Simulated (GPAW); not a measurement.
# LaSe (Fm-3m) in GPAW: a series of runs

Aim: see how the results for LaSe move with the level of theory and the settings. Levels: r2SCAN+D3(BJ)+ATM+U, BEEF-vdW. Tasks: band structure, density of states.

Program: GPAW 26.7.0. These are calculated values, not measurements. Logs are shortened: lines on timing, memory, paths and dates and some standing lists are left out, and cuts for length are marked. The log counts tension as positive stress, the text compression.

### 1 The undisturbed crystal

Symmetry: Fm-3m, No. 225, cubic system. The conventional cell has a = 6.060 Å, b = 6.060 Å, c = 6.060 Å, α = 90.00°, β = 90.00°, γ = 90.00°. La (site symmetry m-3m) has 6 Se at 3.03 Å as nearest neighbours. Around Se (site symmetry m-3m) lie 6 La at 3.03 Å.

### 2 Band structure, r2SCAN+D3(BJ)+ATM+U (atoms moved at random, drawn with an rms of 0.1 Å)

The input, run.py:

```python
from ase import Atoms
from ase.calculators.mixing import SumCalculator
from ase.dft.bandgap import bandgap
from ase.io import write
from ase.units import GPa
from dftd3.ase import DFTD3
from gpaw import GPAW, PW

atoms = Atoms(['La', 'Se'],
              cell=[[0.0, 3.03, 3.03],
                    [3.03, 0.0, 3.03],
                    [3.03, 3.03, 0.0]],
              scaled_positions=[[0.011392, -0.000941, 0.0003],
                                [0.490309, 0.514585, 0.504184]],
              pbc=True)

calc = GPAW(mode=PW(800),
            xc='MGGA_X_R2SCAN+MGGA_C_R2SCAN',
            kpts={'size': (4, 4, 4), 'gamma': True},
            occupations={'name': 'fermi-dirac', 'width': 0.3},
            setups={'La': ':f,4.0'},
            nbands=21,
            convergence={'density': 1e-05, 'energy': 1e-05},
            mixer={'backend': 'pulay', 'beta': 0.15, 'nmaxold': 20, 'weight': 50.0},
            maxiter=75,
            txt='gpaw.txt')
atoms.calc = SumCalculator([calc, DFTD3(damping='d3bj', params_tweaks=dict(method='r2scan', atm=True))])
energy = atoms.get_potential_energy()
forces = atoms.get_forces()
stress = atoms.get_stress()
calc.write('gs.gpw')
write('result.traj', atoms)
print(f'Energy: {energy:.6f} eV')
print('Forces (eV/A):')
print(forces.round(4))
print('Stress (GPa):', (stress / GPa).round(3))
print('Fermi level:', round(calc.get_fermi_level(), 4), 'eV')
print(f'Gap: {bandgap(calc)[0]:.4f} eV, direct: {bandgap(calc, direct=True)[0]:.4f} eV')

path = atoms.cell.bandpath('GXWKGLUWLK,UX', npoints=60, eps=1e-4)
bs_calc = calc.fixed_density(kpts=path, symmetry='off', nbands=34,
                             convergence={'bands': 'CBM+6.0', 'eigenstates': 1e-6}, txt='bands.txt')
bs = bs_calc.band_structure()
bs.write('bs.json')
print(f'Gap on the path: {bandgap(bs_calc)[0]:.4f} eV')
```

Potentials or basis: GPAW PAW data sets (gpaw-data 1.2.1), pw.

The run is started by

```sh
> OMP_NUM_THREADS=1 python run.py
```

gpaw.txt:

```text
__  _  _
 | _ |_)|_||  |
 |__||  | ||/\| - 26.7.0

Input parameters:
  mode=PW(ecut=800.0),
  convergence={'density': 1e-05, 'energy': 1e-05},
  kpts=MonkhorstPack(size=(4, 4, 4), gamma=True),
  maxiter=75,
  mixer=Pulay(name='pulay', nmaxold=20, beta=0.15, weight=50.0, sigma=0.015, g_ss=None),
  nbands=21,
  occupations=Occupations(name='fermi-dirac', width=0.3),
  setups={'La': ':f,4.0'},
  xc=XC(name='MGGA_X_R2SCAN+MGGA_C_R2SCAN')

Diagonalizing LCAO Hamiltonian
Converting LCAO to pw mode

                Se

       La

Atoms  # Å, Bohr magnetons
|   | symbol |         x |        y |        z |    initial magnetic moments |
|---|--------|-----------|----------|----------|-----------------------------|
| 0 |     La | -0.001942 | 0.035427 | 0.031667 | ( 0.0000,  0.0000,  0.0000) |
| 1 |     Se |  3.086870 | 3.013314 | 3.044829 | ( 0.0000,  0.0000,  0.0000) |

Unit cell  # Å
| periodic |        x |        y |        z |  lengths |    angles |
|----------|----------|----------|----------|----------|-----------|
|      yes | 0.000000 | 3.030000 | 3.030000 | 4.285067 | 60.000000 |
|      yes | 3.030000 | 0.000000 | 3.030000 | 4.285067 | 60.000000 |
|      yes | 3.030000 | 3.030000 | 0.000000 | 4.285067 | 60.000000 |

Number of symmetries: 1
Symmetry operations  # r_c * U_cc + t_c -> r_c
|   | kind |            matrix            |
|---|------|------------------------------|
| 0 |  E   |  1, 0, 0,  0, 1, 0,  0, 0, 1 |

BZ-sampling:
  Number of BZ points: 64
  Number of IBZ points: 36

  Monkhorst-Pack size: [4, 4, 4]
  Monkhorst-Pack shift: [0.125, 0.125, 0.125]

K-points  # in reciprocal-cell coordinates
|     |                                coordinates |     weight |
|-----|--------------------------------------------|------------|
|   0 | (  0.00000000,   0.00000000,   0.00000000) | 0.01562500 |
|   1 | (  0.00000000,   0.00000000,   0.25000000) | 0.03125000 |
|   2 | (  0.00000000,   0.00000000,   0.50000000) | 0.01562500 |
|   3 | (  0.00000000,   0.25000000,  -0.25000000) | 0.03125000 |
|   4 | (  0.00000000,   0.25000000,   0.00000000) | 0.03125000 |
|   5 | (  0.00000000,   0.25000000,   0.25000000) | 0.03125000 |
|   6 | (  0.00000000,   0.25000000,   0.50000000) | 0.03125000 |
|   7 | (  0.00000000,   0.50000000,   0.00000000) | 0.01562500 |
|   8 | (  0.00000000,   0.50000000,   0.25000000) | 0.03125000 |
|   9 | (  0.00000000,   0.50000000,   0.50000000) | 0.01562500 |
| ... |                                            |            |
|  35 | (  0.50000000,   0.50000000,   0.50000000) | 0.01562500 |

Plane wave coefficients: 2884
Cutoff: 800.0 eV

Spin-components: 1 (collinear spins)
Bands:           21
Projectors:      13
Spin-degeneracy: 2
Datatype:        complex128

Density:
  Valence electrons: 17.0
  Components: 1
  Grid points: [28 28 28]
  Charge: 0.0  # |e|

Potential:
  Grid points: [28 28 28]

species:
  La:
    name:    Lanthanum
    Z:       57.0
    valence: 11
    core:    46
    charge:  0.0  # [|e|]
    Hubbard: {U: 4.0,  # eV
              l: 3,
              scale: True}
    compensation charges:
      type: gauss
      rc: 0.35  # [Å]
      lmax: 2
    cutoffs:
      filter: 1.17  # [Å]
      core: 2.19  # [Å]
    projectors
    | kind |    occ | energy [eV] | rcut [Å] |
    |------|--------|-------------|----------|
    |   5s |  2.000 |     -38.923 |    1.164 |
    |   6s |  2.000 |      -3.679 |    1.164 |
    |   5p |  6.000 |     -22.400 |    1.164 |
    |   6p |  0.000 |      -1.352 |    1.164 |
    |   5d |  1.000 |      -3.090 |    1.164 |
    |   4f |  0.000 |      -4.340 |    1.164 |
    |    d |        |      24.122 |    1.164 |
    |    f |        |      22.872 |    1.164 |

    Using partial waves for La as LCAO basis

  Se:
    name:    Selenium
    Z:       34.0
    valence: 6
    core:    28
    charge:  0.0  # [|e|]
    compensation charges:
      type: gauss
      rc: 0.27  # [Å]
      lmax: 2
    cutoffs:
      filter: 1.77  # [Å]
      core: 2.67  # [Å]
    projectors
    | kind |    occ | energy [eV] | rcut [Å] |
    |------|--------|-------------|----------|
    |   4s |  2.000 |     -17.277 |    0.847 |
    |   4p |  4.000 |      -6.512 |    1.005 |
    |    s |        |       9.935 |    0.847 |
    |    p |        |      20.699 |    1.005 |
    |    d |        |       0.000 |    0.847 |

    Using partial waves for Se as LCAO basis

Reference energy: -297216.654852  # eV

eigensolver:
  PPCG
  Converge bands: occupied
  niter=2

density mixing:
  Pulay-Mixer
  Linear mixing parameters: 0.15
  Old densities: 20
  Fourier metric: weight=50.0, sigma=0.015

occupation numbers:
  Fermi-Dirac:
    width: 0.3000  # eV

poisson solver:
  ecut: 6400.0  # eV

xc functional:
  name: MGGA_X_R2SCAN+MGGA_C_R2SCAN with 2 nearest neighbor stencil

convergence criteria:
- Maximum integral of absolute [dens]ity change: 1e-05 electrons / valence electron
- Maximum [total energy] change in last 3 cyles: 1e-05 eV / valence electron
- Maximum integral of absolute [eigenst]ate change: 4e-08 eV^2 / valence electron
maximum number of iterations: 75

SCF iterations
|iter     | |      energy | eigst |  dens |
|---------|-|-------------|-------|-------|
|iter:   1| |  -41.539194 | -0.54 |       |
|iter:   2| |  -36.431335 | -1.59 | -1.28 |
|iter:   3| |  -36.355710 | -1.72 | -1.32 |
|iter:   4| |  -36.363690 | -2.97 | -1.65 |
|iter:   5| |  -36.376112 | -2.53 | -1.74 |
|iter:   6| |  -36.375943 | -3.99 | -2.56 |
|iter:   7| |  -36.376026c| -4.73 | -3.05 |
|iter:   8| |  -36.376016c| -6.39 | -3.52 |
|iter:   9| |  -36.376018c| -5.93 | -3.56 |
|iter:  10| |  -36.376007c| -7.38 | -4.11 |
|iter:  11| |  -36.375997c| -7.50c| -4.48 |
|iter:  12| |  -36.376000c| -7.72c| -4.99 |
|iter:  13| |  -36.375998c| -7.73c| -5.22c|

Converged in 13 steps
Energy contributions relative to reference atoms: (reference = -297216.654852)

Energy contributions:
  Kinetic:           6.293644
  Coulomb:          -3.679586
  Zero:             -0.932120
  External:          0.000000
  Xc:              -37.914072
  Entropy:          -0.287728
  Spinorbit:         0.000000
  ----------------------------
  Free energy:     -36.519862
  Extrapolated:    -36.375998

dipole moment: (-0.029550, -37.789307, 0.889337)  # |e|*Ang

Fermi level: 10.390
Eigenvalues  # (at kpt = [0.000, 0.000, 0.000])
| band index |      eig [eV] | occ [0-2] |
|------------|---------------|-----------|
|          0 |       -24.417 |     2.000 |
|          1 |        -7.549 |     2.000 |
|          2 |        -7.546 |     2.000 |
|          3 |        -7.542 |     2.000 |
|          4 |        -4.555 |     2.000 |
|          5 |         7.060 |     2.000 |
[... 8 lines left out ...]
|         14 |        13.088 |     0.000 |
|         15 |        14.086 |     0.000 |
|        ... |               |           |
|         20 |        14.468 |     0.000 |

No gap
No difference between direct/indirect transitions

Forces  # eV/Ang
|        x |        y |        z |
|----------|----------|----------|
|  0.37546 | -0.33159 | -0.10618 |  # La   0
| -0.37547 |  0.33213 |  0.10643 |  # Se   1

Stress tensor  # eV/Ang^3
|         x |         y |         z |
|-----------|-----------|-----------|
| -0.019141 | -0.000589 | -0.000189 |
| -0.000589 | -0.018718 |  0.000167 |
| -0.000189 |  0.000167 | -0.017353 |

# Writing to gs.gpw (mode='')
```

Run time: 4.5 min. Hardware: 1 thread of Arm Neoverse V2, shared host; peak memory 1.2 GiB.

The run converged, but some of its settings lie outside the range that counts as converged, so its numbers aren't taken as properties of the crystal.

Results:

```yaml
Free_energy: -36.8784 eV
Pressure: 2.0 GPa
Largest_force: 0.512 eV/Å
Band_gap_along_the_path: none (metal or under the smearing width)
Dispersion_energy_per_atom: -0.179 eV
```

Caveat: the k mesh is coarse (spacing up to 0.45 Å⁻¹), so the values aren't converged; one-centre terms of the f shell are cut off; the PAW data sets were made with another functional, which shifts forces and pressure a little; spin-orbit coupling is left out, which moves the levels of the heavy elements; U without spin polarisation on a metal has little footing; pairwise dispersion overbinds metals, which lowers pressure and volume.

### 3 Density of states, BEEF-vdW (atoms moved at random, drawn with an rms of 0.05 Å)

The input, run.py:

```python
import numpy as np
from ase.dft.bandgap import bandgap
from ase.io import read, write
from gpaw import GPAW, PW, setup_paths

setup_paths.insert(0, '.')

atoms = read('POSCAR')

calc = GPAW(mode=PW(800),
            xc={'name': 'BEEF-vdW', 'backend': 'libvdwxc'},
            kpts={'size': (4, 4, 4), 'gamma': True},
            occupations={'name': 'fermi-dirac', 'width': 0.05},
            setups={'La': 'jth', 'Se': 'jth'},
            nbands=-13,
            convergence={'density': 1e-05, 'energy': 1e-05},
            maxiter=150,
            txt='gpaw.txt')
atoms.calc = calc
energy = atoms.get_potential_energy()
forces = atoms.get_forces()
calc.write('gs.gpw')
write('result.traj', atoms)
print(f'Energy: {energy:.6f} eV')
print('Forces (eV/A):')
print(forces.round(4))
print('Fermi level:', round(calc.get_fermi_level(), 4), 'eV')
print(f'Gap: {bandgap(calc)[0]:.4f} eV, direct: {bandgap(calc, direct=True)[0]:.4f} eV')

dense = calc.fixed_density(kpts={'size': (6, 6, 6), 'gamma': True}, update_fermi_level=True,
                           nbands=-24, convergence={'bands': 'CBM+6.0', 'eigenstates': 1e-6}, txt='dos.txt')
ef = dense.get_fermi_level()
dos = dense.dos(shift_fermi_level=False)
energies = np.linspace(ef - 14, ef + 6, 401)
spins = [None]
columns = [energies] + [dos.raw_dos(energies, spin=s, width=0.0) for s in spins]
for symbol, l in [('La', 0), ('La', 1), ('La', 2), ('La', 3), ('Se', 0), ('Se', 1), ('Se', 2)]:
    for s in spins:
        columns.append(sum(dos.raw_pdos(energies, a=a.index, l=l, spin=s, width=0.0)
                           for a in atoms if a.symbol == symbol))
np.savetxt('dos.dat', np.array(columns).T, fmt='%.4f')
print('Fermi level on the dense mesh:', round(ef, 4), 'eV')
```

The input, POSCAR:

```
LaSe
1.0
    0.0000000000      3.0300000000      3.0300000000
    3.0300000000      0.0000000000      3.0300000000
    3.0300000000      3.0300000000      0.0000000000
La Se
1 1
Direct
    0.0079760000      0.0020030000     -0.0114690000
    0.4970530000      0.4944890000      0.5085160000
```

Potentials or basis: JTH PAW 2.0, PBE, pw.

The run is started by

```sh
> OMP_NUM_THREADS=1 python run.py
```

Wall time 2.3 min (1 thread of Arm Neoverse V2, shared host); peak memory 0.56 GiB.

Results (log left out):

```
Free energy                          : -292.8134 eV
Largest force                        : 0.473 eV/Å
Band gap on the k mesh               : none (metal or under the smearing width)
Density of states at the Fermi level : 1.94 states/eV per cell
```

Forces in eV/Å, atoms in the order of the input:
```
La   0.245  0.177 -0.363
Se  -0.244 -0.177  0.363
```

Levels at points of the mesh, in eV from the Fermi level:
```
           k point  band 5  band 6  band 7  band 8  band 9  band 10  band 11  band 12
(0.00, 0.00, 0.00)  -14.01   -2.86   -2.86   -2.86    0.34     0.35     0.36     1.04
(0.00, 0.00, 0.50)  -12.74   -5.42   -4.32   -4.32    0.91     1.17     1.17     1.42
(0.00, 0.50, 0.00)  -12.73   -5.42   -4.31   -4.31    0.91     1.17     1.17     1.42
(0.00, 0.50, 0.50)  -13.85   -3.58   -3.04   -3.01   -1.50     1.29     1.29     1.38
(0.50, 0.00, 0.00)  -12.73   -5.42   -4.31   -4.31    0.91     1.17     1.17     1.42
(0.50, 0.00, 0.50)  -13.85   -3.58   -3.05   -3.01   -1.49     1.29     1.29     1.38
(0.50, 0.50, 0.00)  -13.85   -3.58   -3.03   -3.01   -1.51     1.29     1.29     1.38
(0.50, 0.50, 0.50)  -12.73   -5.42   -4.31   -4.31    0.91     1.17     1.17     1.41
```

States per cell in windows of 0.5 eV (zero at the Fermi level; states under -8 eV left out):
```csv
from (eV),total,La f,La d,Se p,La s,La p,Se s
-8.0,0.00,0.00,0.00,0.00,0.00,0.00,0.00
-7.5,0.00,0.00,0.00,0.00,0.00,0.00,0.00
-7.0,0.00,0.00,0.00,0.00,0.00,0.00,0.00
-6.5,0.00,0.00,0.00,0.00,0.00,0.00,0.00
-6.0,0.00,0.00,0.00,0.00,0.00,0.00,0.00
-5.5,0.54,0.00,0.03,0.37,0.08,0.01,0.00
-5.0,0.99,0.01,0.06,0.73,0.11,0.03,0.00
-4.5,2.20,0.04,0.24,1.79,0.03,0.08,0.00
-4.0,2.04,0.08,0.15,1.71,0.01,0.12,0.00
-3.5,0.21,0.02,0.01,0.19,0.00,0.01,0.00
-3.0,0.00,0.00,0.00,0.00,0.00,0.00,0.00
-2.5,0.00,0.00,0.00,0.00,0.00,0.00,0.00
-2.0,0.01,0.00,0.00,0.00,0.00,0.00,0.00
-1.5,0.13,0.01,0.06,0.01,0.00,0.00,0.00
-1.0,0.34,0.05,0.15,0.02,0.00,0.00,0.00
-0.5,0.64,0.18,0.25,0.04,0.00,0.00,0.00
0.0,0.93,0.42,0.29,0.05,0.00,0.01,0.00
0.5,2.93,2.40,0.38,0.03,0.00,0.01,0.00
1.0,14.20,13.87,0.38,0.04,0.02,0.00,0.00
1.5,1.96,1.26,0.53,0.09,0.03,0.00,0.01
2.0,1.64,0.41,1.12,0.12,0.06,0.00,0.02
2.5,1.84,0.19,1.68,0.19,0.07,0.01,0.02
3.0,1.65,0.08,1.73,0.16,0.08,0.01,0.03
3.5,1.53,0.05,1.46,0.14,0.08,0.04,0.05
4.0,0.63,0.01,0.56,0.08,0.05,0.02,0.01
4.5,0.68,0.01,0.59,0.10,0.04,0.03,0.01
5.0,0.30,0.00,0.24,0.06,0.06,0.01,0.00
5.5,0.40,0.00,0.29,0.09,0.14,0.01,0.00
```

Caveat: the k mesh is coarse (spacing up to 0.45 Å⁻¹), so the values aren't converged; one-centre terms of the f shell are cut off; the program truncates these outside data sets; the PAW data sets were made with another functional, which shifts forces and pressure a little. The run has no spin-orbit coupling, so splittings on La are missing.
